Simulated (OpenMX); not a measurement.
**Mo2N under changes of volume**

One of the cells (11.760 Å³/atom); the others are scaled copies at fixed shape and fractional positions:

```
Mo N
1.0
    -2.10000    2.10000    4.00000
     2.10000   -2.10000    4.00000
     2.10000    2.10000   -4.00000
Mo N
4 2
Direct
  0.74200 0.74200 0.00000
  0.49200 0.99200 0.50000
  0.00800 0.50800 0.50000
  0.25800 0.25800 0.00000
  0.75000 0.25000 0.50000
  0.00000 0.00000 0.00000
```

| Property | Result |
| --- | --- |
| Program | OpenMX 3.8.5 |
| Functional | PBE |
| Potentials or basis | OpenMX 2013 PBE set, Mo7.0-s3p2d1, N6.0-s2p2, fixed grid of 45 × 45 × 36 points |
| k mesh | 9 × 9 × 9 |
| Occupations | fermi-dirac, width 0.05 eV |
| Spin | no spin polarisation |

```csv
volume (Å³/atom),energy over the lowest point (meV/atom),largest force (eV/Å)
11.054,?,?
11.290,146.02,1.522
11.525,92.88,1.335
11.760,52.92,1.186
11.995,24.89,1.031
12.230,7.60,0.873
12.466,0.00,0.757
```

Problem. What does the run at 11.054 Å³/atom give?

Solution. Energy over the lowest point 213.74 meV/atom; largest force 1.713 eV/Å.

Worked out: A Birch-Murnaghan fit of order 3 (a polynomial in V^(-2/3)) to the other rows has its minimum at 12.55 Å³/atom, just outside them, with B0 = V·E''(V) = 308 GPa and B' = 4.4 at fixed shape and positions, which overstates the stiffness. It gives 214.14 meV/atom at 11.054 Å³/atom, against the run's 213.74.

Energies are extrapolated to zero smearing.

Caveats: the basis of atomic orbitals isn't converged, which shifts pressures, moduli and gaps; forces of over 1 eV/Å show positions far from the minimum, so gaps and moduli don't describe the material at rest (some runs).

Cost: 7 timed runs behind this (PBE single point; inputs of 6 atoms) took 3 to 3.8 min of wall time each (median 3.4 min), on one thread of Arm Neoverse V2. Launch command: `openmx Mo2N.dat -nt 1 > Mo2N.std`. The hosts were shared with other jobs.
